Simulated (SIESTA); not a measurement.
Crystal: Sb.

```
Sb
1.0
     3.14881   -0.03353   -0.02717
    -0.03353    3.17433    0.01655
    -0.02717    0.01655    3.15759
Sb
1
Direct
  0.00136 0.00109 0.99816
```

The cell isn't the ideal one: cell strained at random at fixed volume.

| Property | Result |
| --- | --- |
| Program | SIESTA 5.4.2 |
| Task | relaxation of cell and atoms |
| Functional | PBEGcGxHEG |
| Potentials or basis | PseudoDojo 0.4 stringent (PBE files, fully relativistic) |
| Basis | TZP (energy shift 0.02 Ry) |
| Grid cutoff | 500 Ry |
| Energy shift | 0.02 Ry |
| k mesh | 6 × 6 × 6 |
| Occupations | fermi-dirac, width 0.05 eV |
| Spin | non-collinear spin, ferromagnetic start, spin-orbit coupling |
| Starting moments | [[0.5, 0.0, 0.0]] μB |

At the start: pressure -12.7 GPa; volume 31.55 Å³/atom.

**Question.** Where does the relaxation end?

**Answer.** Over 9 steps the energy falls by 309.0 meV/atom and the volume is 25.42 Å³/atom (-19.4 %); space group Pm-3m (No. 221, to 0.05 Å); moment 0.00 μB per cell.

Step by step:
| step | energy change (eV) | largest force (eV/Å) | pressure (GPa) | volume (Å³) |
| --- | --- | --- | --- | --- |
| 1 | 0.0000 | 0.0166 | -12.66 | 31.55 |
| 2 | -0.2162 | 0.0104 | -8.50 | 28.36 |
| 3 | -0.2839 | 0.0159 | 6.16 | 24.10 |
| 4 | -0.3066 | 0.0126 | -0.72 | 25.63 |
| 5 | -0.3077 | 0.0131 | -0.07 | 25.46 |
| 6 | -0.3084 | 0.0139 | 0.22 | 25.38 |
| 7 | -0.3089 | 0.0091 | 0.26 | 25.36 |
| 8 | -0.3090 | 0.0010 | 0.11 | 25.40 |
| 9 | -0.3090 | 0.0022 | 0.02 | 25.42 |

Final structure:
```
Sb
1.0
     2.94057    0.00038   -0.00183
     0.00030    2.93946   -0.00212
    -0.00185   -0.00217    2.94099
Sb
1
Direct
  0.00101 0.00088 0.99821
```

Caveat: semicore shells carry a single zeta, which can move pressures by several GPa and volumes by a few percent; the volume moved by over 15 %; the potentials were made for another functional, which shifts forces and pressure; the basis of atomic orbitals isn't converged, which shifts pressures, moduli and gaps.

The PBEGcGxHEG cell relaxation with spin-orbit coupling behind this took 2.1 min of wall time on one thread of Arm Neoverse V1. The host was shared with other jobs, which can slow a run.
